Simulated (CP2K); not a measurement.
# TiRh (Pm-3m) in CP2K: further runs

Runs on TiRh. Level: PBEsol. Tasks: single point, equation of state.

Everything below comes from runs of CP2K 2026.2. Logs are shortened: lines on timing, memory, paths and dates and some standing lists are left out, and cuts for length are marked.

## Step 1: Starting point

Symmetry: Pm-3m, No. 221, cubic system. Conventional cell: a = 3.115 Å, b = 3.115 Å, c = 3.115 Å, α = 90.00°, β = 90.00°, γ = 90.00°. Around Rh (site symmetry m-3m) lie 8 Ti at 2.70 Å. Ti (site symmetry m-3m) is surrounded by 8 Rh at 2.70 Å.

The cell comes from a database or a generator and needn't be the stable form of this composition.

## Step 2: Single point, PBEsol, 15.12 Å³/atom

The input, tirh_eos.inp:

```
&GLOBAL
  PROJECT tirh_eos
  RUN_TYPE ENERGY_FORCE
  PRINT_LEVEL LOW
&END GLOBAL
&FORCE_EVAL
  METHOD QS
  STRESS_TENSOR ANALYTICAL
  &DFT
    BASIS_SET_FILE_NAME BASIS_MOLOPT_UZH
    POTENTIAL_FILE_NAME POTENTIAL_UZH
    &MGRID
      CUTOFF 450
      REL_CUTOFF 60
      NGRIDS 5
    &END MGRID
    &QS
      METHOD GPW
      EPS_DEFAULT 1.0E-9
    &END QS
    &KPOINTS
      SCHEME MONKHORST-PACK 9 9 9
      GAMMA_CENTERED T
      SYMMETRY T
      SYMMETRY_BACKEND SPGLIB
    &END KPOINTS
    &SCF
      SCF_GUESS ATOMIC
      EPS_SCF 1.0E-6
      MAX_SCF 100
      ADDED_MOS 16
      CHOLESKY OFF
      EPS_EIGVAL 1.0E-7
      &DIAGONALIZATION ON
        ALGORITHM STANDARD
      &END DIAGONALIZATION
      &MIXING ON
        METHOD BROYDEN_MIXING
        ALPHA 0.4
        BETA 1.5
        NBUFFER 8
      &END MIXING
      &SMEAR ON
        METHOD FERMI_DIRAC
        ELECTRONIC_TEMPERATURE 116.05
      &END SMEAR
    &END SCF
    &XC
      &XC_FUNCTIONAL
        &GGA_X_PBE_SOL
        &END GGA_X_PBE_SOL
        &GGA_C_PBE_SOL
        &END GGA_C_PBE_SOL
      &END XC_FUNCTIONAL
    &END XC
    &PRINT
      &KPOINTS ON
      &END KPOINTS
      &MULLIKEN ON
      &END MULLIKEN
      &MO ON
        ENERGIES T
        OCCUPATION_NUMBERS T
        &EACH
          QS_SCF 0
        &END EACH
        ADD_LAST NUMERIC
      &END MO
    &END PRINT
  &END DFT
  &SUBSYS
    &CELL
      A 3.1152020000 0.0000000000 0.0000000000
      B 0.0000000000 3.1152020000 0.0000000000
      C 0.0000000000 0.0000000000 3.1152020000
      PERIODIC XYZ
    &END CELL
    &COORD
      Rh  0.0000000000 0.0000000000 0.0000000000
      Ti  1.5576010000 1.5576010000 1.5576010000
    &END COORD
    &KIND Rh
      BASIS_SET TZVP-MOLOPT-PBE-GTH-q17
      POTENTIAL GTH-PBE-q17
    &END KIND
    &KIND Ti
      BASIS_SET TZVP-MOLOPT-PBE-GTH-q12
      POTENTIAL GTH-PBE-q12
    &END KIND
    &PRINT
      &ATOMIC_COORDINATES ON
      &END ATOMIC_COORDINATES
      &CELL ON
      &END CELL
    &END PRINT
  &END SUBSYS
  &PRINT
    &FORCES ON
    &END FORCES
    &STRESS_TENSOR ON
    &END STRESS_TENSOR
  &END PRINT
&END FORCE_EVAL
```

Potentials or basis: POTENTIAL_UZH Rh GTH-PBE-q17, Ti GTH-PBE-q12; TZVP-MOLOPT-PBE-GTH basis.

Run with:

```bash
OMP_NUM_THREADS=1 cp2k.psmp -i tirh_eos.inp -o tirh_eos.out
```

tirh_eos.out:

```text

 CP2K| version string:                                       CP2K version 2026.2
 CP2K| Input file name                                              tirh_eos.inp

 GLOBAL| Force Environment number                                              1
 GLOBAL| Basis set file name                                    BASIS_MOLOPT_UZH
 GLOBAL| Potential file name                                       POTENTIAL_UZH
 GLOBAL| MM Potential file name                                     MM_POTENTIAL
 GLOBAL| Coordinate file name                                      __STD_INPUT__
 GLOBAL| Method name                                                        CP2K
 GLOBAL| Project name                                                   tirh_eos
 GLOBAL| Run type                                                   ENERGY_FORCE
 GLOBAL| FFT library                                                       FFTW3
[... 8 lines left out ...]
 GLOBAL| CPU model name                                                  UNKNOWN

 CELL| Volume [angstrom^3]:                                            30.231426
 CELL| Vector a [angstrom]:       3.115     0.000     0.000   |a| =     3.115202
 CELL| Vector b [angstrom]:       0.000     3.115     0.000   |b| =     3.115202
 CELL| Vector c [angstrom]:       0.000     0.000     3.115   |c| =     3.115202
 CELL| Angle (b,c), alpha [degree]:                                    90.000000
 CELL| Angle (a,c), beta  [degree]:                                    90.000000
 CELL| Angle (a,b), gamma [degree]:                                    90.000000
 CELL| Numerically orthorhombic:                                             YES
 CELL| Periodicity                                                           XYZ

 CELL_REF| Volume [angstrom^3]:                                        30.231426
 CELL_REF| Vector a [angstrom     3.115     0.000     0.000   |a| =     3.115202
 CELL_REF| Vector b [angstrom     0.000     3.115     0.000   |b| =     3.115202
 CELL_REF| Vector c [angstrom     0.000     0.000     3.115   |c| =     3.115202
 CELL_REF| Angle (b,c), alpha [degree]:                                90.000000
 CELL_REF| Angle (a,c), beta  [degree]:                                90.000000
 CELL_REF| Angle (a,b), gamma [degree]:                                90.000000
 CELL_REF| Numerically orthorhombic:                                         YES
 CELL_REF| Periodicity                                                       XYZ

[... 9 lines left out ...]

  Total number of            - Atomic kinds:                                   2
                             - Atoms:                                          2
                             - Shell sets:                                     2
                             - Shells:                                        22
                             - Primitive Cartesian functions:                 13
                             - Cartesian basis functions:                     82
                             - Spherical basis functions:                     70

  Maximum angular momentum of- Orbital basis functions:                        3
                             - Local part of the GTH pseudopotential:          2
                             - Non-local part of the GTH pseudopotential:      4

 MODULE QUICKSTEP: ATOMIC COORDINATES IN ANGSTROM

   Atom Kind Element         X             Y             Z       Z(eff)     Mass
      1    1 Rh   45      0.000000      0.000000      0.000000  17.0000 102.9055
      2    2 Ti   22      1.557601      1.557601      1.557601  12.0000  47.8670

 SCF PARAMETERS         Density guess:                                    ATOMIC
                        --------------------------------------------------------
                        max_scf:                                             100
                        max_scf_history:                                       0
                        max_diis:                                              4
[... 5 lines left out ...]
[... 27 lines left out ...]
    13 Broy./Diag. 0.40E+00    6.0     0.00000031      -167.4489120844 -3.29E-06

  *** SCF run converged in    13 steps ***

  Electronic density on regular grids:        -28.9999999967        0.0000000033
  Core density on regular grids:               28.9999999890       -0.0000000110
  Total charge density on r-space grids:       -0.0000000077
  Total charge density g-space grids:          -0.0000000077

  Overlap energy of the core charge distribution:               0.00000000000000
  Self energy of the core charge distribution:               -303.97577217082227
  Core Hamiltonian energy:                                     73.46549147598330
  Hartree energy:                                              81.43175680549062
  Exchange-correlation energy:                                -18.37028435062820
  Electronic entropic energy:                                  -0.00010384439372
  Fermi energy:                                                 0.54096149132753

  Total energy:                                              -167.44891208436033
  Total energy (extrapolated to T->0):                       -167.44886016216347

 MO| EIGENVALUES AND OCCUPATION NUMBERS FOR K POINT 1
 MO|
 MO|  Index      Eigenvalue [a.u.]        Eigenvalue [eV]             Occupation
 MO|      1              -2.354578             -64.071329               2.000000
 MO|      2              -1.567560             -42.655487               2.000000
 MO|      3              -1.180094             -32.111997               2.000000
 MO|      4              -1.180077             -32.111517               2.000000
 MO|      5              -1.180077             -32.111517               2.000000
 MO|      6              -0.699989             -19.047656               2.000000
[... 23 lines left out ...]
 MO|     30               1.704035              46.369149               0.000000
 MO|     31               1.708588              46.493055               0.000000
 MO| Sum:                                                              32.000000
 MO| E(Fermi):            0.540961 a.u.         14.720311 eV
 MO| Band gap:            0.000000 a.u.          0.000000 eV
[... 453 lines left out ...]
 MO|      4              -1.177614             -32.044506               2.000000
 MO|      5              -1.177176             -32.032585               2.000000
 MO|      6              -0.701291             -19.083105               2.000000
[... 23 lines left out ...]
 MO|     30               1.548018              42.123706               0.000000
 MO|     31               1.548699              42.142230               0.000000
 MO| Sum:                                                              30.012486
 MO| E(Fermi):            0.540961 a.u.         14.720311 eV
 MO| Band gap:            0.028370 a.u.          0.771980 eV

 [... the levels of further k-points ...]

 !-----------------------------------------------------------------------------!
                     Mulliken Population Analysis

 #  Atom  Element  Kind  Atomic population                           Net charge
       1     Rh       1         17.462471                             -0.462471
       2     Ti       2         11.537529                              0.462471
 # Total charge                             29.000000                  0.000000

 !-----------------------------------------------------------------------------!

 ENERGY| Total FORCE_EVAL ( QS ) energy [hartree]           -167.448912932692849

 FORCES| Atomic forces [hartree/bohr]
 FORCES|   Atom     x               y               z               |f|
 FORCES|      1  7.29116553E-09  7.29060914E-09  7.29024325E-09   1.26278155E-08
 FORCES|      2 -3.75170959E-10 -3.74659727E-10 -3.74247372E-10   6.48987099E-10
 FORCES| Sum     6.91599457E-09  6.91594941E-09  6.91599588E-09
 FORCES| Total atomic force                                       1.19788287E-08

 STRESS| Analytical stress tensor [bar]
 STRESS|                        x                   y                   z
 STRESS|      x       -7.08895029559E+04   5.46647072756E-03   5.46557405080E-03
 STRESS|      y        5.46647072756E-03  -7.08895042323E+04   5.47140459151E-03
 STRESS|      z        5.46557405080E-03   5.47140459151E-03  -7.08894828064E+04
 STRESS| 1/3 Trace                                            -7.08894966649E+04
 STRESS| Determinant                                          -3.56242457653E+14

 STRESS| Eigenvectors and eigenvalues of the analytical stress tensor [bar]
 STRESS|                        1                   2                   3
 STRESS| Eigenvalues  -7.08895091075E+04  -7.08895013075E+04  -7.08894795795E+04
 STRESS|      x          -0.653257531920      0.704218144392      0.278085242505
 STRESS|      y           0.756825043706      0.596829036074      0.266478807634
 STRESS|      z          -0.021689864201     -0.384541163997      0.922852990992
```

Run time: 95 s. Hardware: 1 thread of Arm Neoverse V2, shared host; peak memory 0.34 GiB.

Results:

```
Free energy            : -4556.5166 eV
Pressure               : -7.1 GPa
Band gap on the k mesh : none (metal or under the smearing width)
Mulliken charges       : Rh -0.46; Ti +0.46 e
```

Caveat: Mulliken charges move with the basis; the potentials were made for another functional, which shifts forces and pressure; the basis of atomic orbitals isn't converged, which shifts pressures, moduli and gaps.

## Step 3: Single point, PBEsol, 14.81 Å³/atom (volume scaled by 0.98)

tirh_eos.inp: that of step 2 with these lines changed.

```diff
@@ -11,2 +11,3 @@
     POTENTIAL_FILE_NAME POTENTIAL_UZH
+    WFN_RESTART_FILE_NAME previous-RESTART.kp
     &MGRID
@@ -27,3 +28,3 @@
     &SCF
-      SCF_GUESS ATOMIC
+      SCF_GUESS RESTART
       EPS_SCF 1.0E-6
@@ -72,5 +73,5 @@
     &CELL
-      A 3.1152020000 0.0000000000 0.0000000000
-      B 0.0000000000 3.1152020000 0.0000000000
-      C 0.0000000000 0.0000000000 3.1152020000
+      A 3.0942939741 0.0000000000 0.0000000000
+      B 0.0000000000 3.0942939741 0.0000000000
+      C 0.0000000000 0.0000000000 3.0942939741
       PERIODIC XYZ
@@ -79,3 +80,3 @@
       Rh  0.0000000000 0.0000000000 0.0000000000
-      Ti  1.5576010000 1.5576010000 1.5576010000
+      Ti  1.5471469871 1.5471469871 1.5471469871
     &END COORD
```

Potentials or basis: POTENTIAL_UZH Rh GTH-PBE-q17, Ti GTH-PBE-q12; TZVP-MOLOPT-PBE-GTH basis.

Run with:

```bash
OMP_NUM_THREADS=1 cp2k.psmp -i tirh_eos.inp -o tirh_eos.out
```

It took 1.7 min on 1 thread of Arm Neoverse V2, shared host; peak memory 0.33 GiB.

Results (log left out):

```
Free energy            : -4556.5364 eV
Pressure               : -3.3 GPa
Band gap on the k mesh : none (metal or under the smearing width)
Mulliken charges       : Rh -0.47; Ti +0.47 e
```

Caveat: Mulliken charges move with the basis; the potentials were made for another functional, which shifts forces and pressure; the basis of atomic orbitals isn't converged, which shifts pressures, moduli and gaps.

## Step 4: Single point, PBEsol, 15.42 Å³/atom (volume scaled by 1.02)

tirh_eos.inp: that of step 3 with these lines changed.

```diff
@@ -73,5 +73,5 @@
     &CELL
-      A 3.0942939741 0.0000000000 0.0000000000
-      B 0.0000000000 3.0942939741 0.0000000000
-      C 0.0000000000 0.0000000000 3.0942939741
+      A 3.1358330781 0.0000000000 0.0000000000
+      B 0.0000000000 3.1358330781 0.0000000000
+      C 0.0000000000 0.0000000000 3.1358330781
       PERIODIC XYZ
@@ -80,3 +80,3 @@
       Rh  0.0000000000 0.0000000000 0.0000000000
-      Ti  1.5471469871 1.5471469871 1.5471469871
+      Ti  1.5679165391 1.5679165391 1.5679165391
     &END COORD
```

Run with:

```bash
OMP_NUM_THREADS=1 cp2k.psmp -i tirh_eos.inp -o tirh_eos.out
```

Wall time 1.8 min (1 thread of Arm Neoverse V2, shared host); peak memory 0.35 GiB.

It converged, with:

* Free energy: -4556.4829 eV
* Pressure: -10.5 GPa
* Band gap on the k mesh: none (metal or under the smearing width)
* Mulliken charges: Rh -0.45; Ti +0.45 e

Caveat: Mulliken charges move with the basis; the potentials were made for another functional, which shifts forces and pressure; the basis of atomic orbitals isn't converged, which shifts pressures, moduli and gaps.

## Step 5: Single point, PBEsol, 14.51 Å³/atom (volume scaled by 0.96)

tirh_eos.inp: that of step 4 with these lines changed.

```diff
@@ -73,5 +73,5 @@
     &CELL
-      A 3.1358330781 0.0000000000 0.0000000000
-      B 0.0000000000 3.1358330781 0.0000000000
-      C 0.0000000000 0.0000000000 3.1358330781
+      A 3.0730995146 0.0000000000 0.0000000000
+      B 0.0000000000 3.0730995146 0.0000000000
+      C 0.0000000000 0.0000000000 3.0730995146
       PERIODIC XYZ
@@ -80,3 +80,3 @@
       Rh  0.0000000000 0.0000000000 0.0000000000
-      Ti  1.5679165391 1.5679165391 1.5679165391
+      Ti  1.5365497573 1.5365497573 1.5365497573
     &END COORD
```

Run with:

```bash
OMP_NUM_THREADS=1 cp2k.psmp -i tirh_eos.inp -o tirh_eos.out
```

It took 2 min on 1 thread of Arm Neoverse V2, shared host; peak memory 0.34 GiB.

It converged, with:

* Free energy: -4556.5409 eV
* Pressure: 0.9 GPa
* Band gap on the k mesh: none (metal or under the smearing width)
* Mulliken charges: Rh -0.48; Ti +0.48 e

Caveat: Mulliken charges move with the basis; the potentials were made for another functional, which shifts forces and pressure; the basis of atomic orbitals isn't converged, which shifts pressures, moduli and gaps.

## Step 6: Single point, PBEsol, 15.72 Å³/atom (volume scaled by 1.04)

tirh_eos.inp: that of step 5 with these lines changed.

```diff
@@ -73,5 +73,5 @@
     &CELL
-      A 3.0730995146 0.0000000000 0.0000000000
-      B 0.0000000000 3.0730995146 0.0000000000
-      C 0.0000000000 0.0000000000 3.0730995146
+      A 3.1561962011 0.0000000000 0.0000000000
+      B 0.0000000000 3.1561962011 0.0000000000
+      C 0.0000000000 0.0000000000 3.1561962011
       PERIODIC XYZ
@@ -80,3 +80,3 @@
       Rh  0.0000000000 0.0000000000 0.0000000000
-      Ti  1.5365497573 1.5365497573 1.5365497573
+      Ti  1.5780981006 1.5780981006 1.5780981006
     &END COORD
```

Potentials or basis: POTENTIAL_UZH Rh GTH-PBE-q17, Ti GTH-PBE-q12; TZVP-MOLOPT-PBE-GTH basis.

Run with:

```bash
OMP_NUM_THREADS=1 cp2k.psmp -i tirh_eos.inp -o tirh_eos.out
```

Wall time 1.8 min (1 thread of Arm Neoverse V2, shared host); peak memory 0.35 GiB.

It converged, with:

```yaml
Free_energy: -4556.4375 eV
Pressure: -13.5 GPa
Band_gap_on_the_k_mesh: none (metal or under the smearing width)
Mulliken_charges: Rh -0.44; Ti +0.44 e
```

Caveat: Mulliken charges move with the basis; the potentials were made for another functional, which shifts forces and pressure; the basis of atomic orbitals isn't converged, which shifts pressures, moduli and gaps.

## Step 7: Single point, PBEsol, 14.21 Å³/atom (volume scaled by 0.94)

tirh_eos.inp: that of step 6 with these lines changed.

```diff
@@ -73,5 +73,5 @@
     &CELL
-      A 3.1561962011 0.0000000000 0.0000000000
-      B 0.0000000000 3.1561962011 0.0000000000
-      C 0.0000000000 0.0000000000 3.1561962011
+      A 3.0516086050 0.0000000000 0.0000000000
+      B 0.0000000000 3.0516086050 0.0000000000
+      C 0.0000000000 0.0000000000 3.0516086050
       PERIODIC XYZ
@@ -80,3 +80,3 @@
       Rh  0.0000000000 0.0000000000 0.0000000000
-      Ti  1.5780981006 1.5780981006 1.5780981006
+      Ti  1.5258043025 1.5258043025 1.5258043025
     &END COORD
```

Run with:

```bash
OMP_NUM_THREADS=1 cp2k.psmp -i tirh_eos.inp -o tirh_eos.out
```

Wall time 86 s (1 thread of Arm Neoverse V2, shared host); peak memory 0.34 GiB.

The run converged. Its results:

```yaml
Free_energy: -4556.5286 eV
Pressure: 5.7 GPa
Band_gap_on_the_k_mesh: none (metal or under the smearing width)
Mulliken_charges: Rh -0.49; Ti +0.49 e
```

Caveat: Mulliken charges move with the basis; the potentials were made for another functional, which shifts forces and pressure; the basis of atomic orbitals isn't converged, which shifts pressures, moduli and gaps.

## Step 8: Single point, PBEsol, 16.02 Å³/atom (volume scaled by 1.06)

tirh_eos.inp: that of step 7 with these lines changed.

```diff
@@ -73,5 +73,5 @@
     &CELL
-      A 3.0516086050 0.0000000000 0.0000000000
-      B 0.0000000000 3.0516086050 0.0000000000
-      C 0.0000000000 0.0000000000 3.0516086050
+      A 3.1762999036 0.0000000000 0.0000000000
+      B 0.0000000000 3.1762999036 0.0000000000
+      C 0.0000000000 0.0000000000 3.1762999036
       PERIODIC XYZ
@@ -80,3 +80,3 @@
       Rh  0.0000000000 0.0000000000 0.0000000000
-      Ti  1.5258043025 1.5258043025 1.5258043025
+      Ti  1.5881499518 1.5881499518 1.5881499518
     &END COORD
```

Run with:

```bash
OMP_NUM_THREADS=1 cp2k.psmp -i tirh_eos.inp -o tirh_eos.out
```

Wall time 1.8 min (1 thread of Arm Neoverse V2, shared host); peak memory 0.35 GiB.

Results (log left out):

```yaml
Free_energy: -4556.3814 eV
Pressure: -16.2 GPa
Band_gap_on_the_k_mesh: none (metal or under the smearing width)
Mulliken_charges: Rh -0.43; Ti +0.43 e
```

Caveat: Mulliken charges move with the basis; the potentials were made for another functional, which shifts forces and pressure; the basis of atomic orbitals isn't converged, which shifts pressures, moduli and gaps.

## Step 9: Equation of state, PBEsol

Potentials or basis: POTENTIAL_UZH Rh GTH-PBE-q17, Ti GTH-PBE-q12; TZVP-MOLOPT-PBE-GTH basis.

No new run: the results of the series are fitted here.

What came out:

* Equilibrium volume: 14.57 Å³/atom
* Bulk modulus: 214 GPa
* Pressure derivative of the bulk modulus: 4.7 (rough: it moves with the points fitted)

Energy against volume, from the lowest point:
| volume (Å³/atom) | energy (meV/atom) |
| --- | --- |
| 14.209 | 6.17 |
| 14.511 | 0.00 |
| 14.813 | 2.29 |
| 15.116 | 12.15 |
| 15.418 | 29.04 |
| 15.720 | 51.71 |
| 16.023 | 79.76 |

Caveat: the potentials were made for another functional, which shifts forces and pressure; the basis of atomic orbitals isn't converged, which shifts pressures, moduli and gaps.
